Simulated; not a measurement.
**GeSe under compression: one row to predict**

It was relaxed at this level from a Materials Project cell.

All numbers below come from an electronic-structure code, DFT PBE, scalar-relativistic, plane waves, PAW. The final run on the 2-atom cell used 420 eV, a Γ-centred 12×12×12 mesh, 0.01 eV smearing and no spin polarisation.

```xyz
2
Lattice="0.0000 2.8319 2.8319 2.8319 0.0000 2.8319 2.8319 2.8319 0.0000" Properties=species:S:1:pos:R:3 pbc="T T T"
Ge    0.0000    0.0000    0.0000
Se    2.8319    2.8319    2.8319
```

The cell was set to several volumes, with shape and atoms relaxed at each where symmetry leaves them free. Pressure is positive in compression, and energies count from the lowest row.

```tsv
row	V (Å³/atom)	P (GPa)	ΔE (meV/atom)	gap on mesh (eV)
1	19.985	9.58	72.7	0.41
2	20.667	6.58	38.5	0.38
3	21.348	?	?	?
4	22.029	1.84	3.7	0.15
5	22.710	-0.04	0.0	0.05
6	23.392	-1.59	3.6	0.04
7	24.073	-2.97	13.3	0.12
8	24.982	-4.51	34.7	0.22
```

Task: Find B = −V·ΔP/ΔV from rows 4 and 6 and from rows 1 and 2, and from the two its slope B′ and its value B0 at zero pressure.

Result: Rows 4 and 6 give −(22.029 + 23.392)/2 × (-1.59 − (1.84))/(23.392 − 22.029) = 57.2 GPa at a mean pressure of 0.12 GPa. Rows 1 and 2 give −(19.985 + 20.667)/2 × (6.58 − (9.58))/(20.667 − 19.985) = 89.4 GPa at a mean pressure of 8.08 GPa. So B′ = (89.4 − 57.2)/(8.08 − (0.12)) = 4.05 and B0 = 57.2 − 4.05 × (0.12) = 56.7 GPa. A third-order Birch–Murnaghan fit to all the energies gives B0 = 57.4 GPa and B′ = 4.2.

Task: Estimate the pressure and energy of row 3.

Result: From row 5, V0 = 22.710 × (1 + (-0.04)/56.7) = 22.694 Å³/atom. Murnaghan's form P = (B0/B′)·[(V0/V)^B′ − 1] gives (56.7/4.05) × [(22.694/21.348)^4.05 − 1] = 3.93 GPa; the computed pressure is 4.02 GPa, so the estimate is off by -0.09 GPa. The work of compression from row 4, with the mean of the two pressures, gives ΔE = 3.7 + (3.93 + 1.84)/2 × (22.029 − 21.348)/160.2 × 1000 = 16.0 meV/atom (1 eV/Å³ = 160.2 GPa); the computed value is 16.1 meV/atom. Its gap on the mesh is 0.26 eV.

Small gaps are read on the mesh alone, and bands can cross between its points. All volumes keep the k mesh of the relaxed cell. Symmetry constrained the relaxation, so the result can be a saddle point. Another cell of GeSe relaxed alike, in Pnma (a cell as deposited in COD), lies 13 meV/atom lower, so this cell isn't the stable form at this level.

Compression stiffens this rock-salt GeSe in the ordinary way, as short-range repulsion grows faster than bonding attraction, and the Murnaghan estimate built on that stiffening lands close to the computed pressure. The gap behaves less simply: it shrinks from 0.41 eV at the smallest volume to 0.04 eV at 23.392 Å³/atom, then widens again on further expansion. This suggests a band inversion near L, as in related IV-VI rock salts. Shorter bonds strengthen the repulsion between Ge 4s and Se 4p states, raising the antibonding valence edge until it passes the Ge 4p-derived conduction edge. The larger gaps under compression would then belong to the inverted order and not to a conventional semiconductor. Without spin-orbit coupling, that side may really be a nodal semimetal, whose crossings the coupling could open. The lower energy of the Pnma cell fits the known preference of GeSe for a distorted layered structure, in which s-p mixing makes the Ge lone pair stereochemically active. Whether pressure reverses that order isn't shown, since the Pnma cell wasn't compressed alongside.

Wall-clock times, where recorded: PBE single point (7 runs, 2 atoms), 2.9 to 3.8 s each; PBE cell relaxation (2 runs, 2 to 8 atoms), 22 s to 2.5 min each. They ran on one thread of Intel Xeon at 2.7 GHz. Launch command: `dft run input.yaml --threads 1 --pin off --max-ram 2560MiB --backend cpu --events-out ev --progress --plain --runs-dir out`. The times give a sense of scale, and aren't a controlled comparison. The hosts were shared with other jobs. The program was a development build.
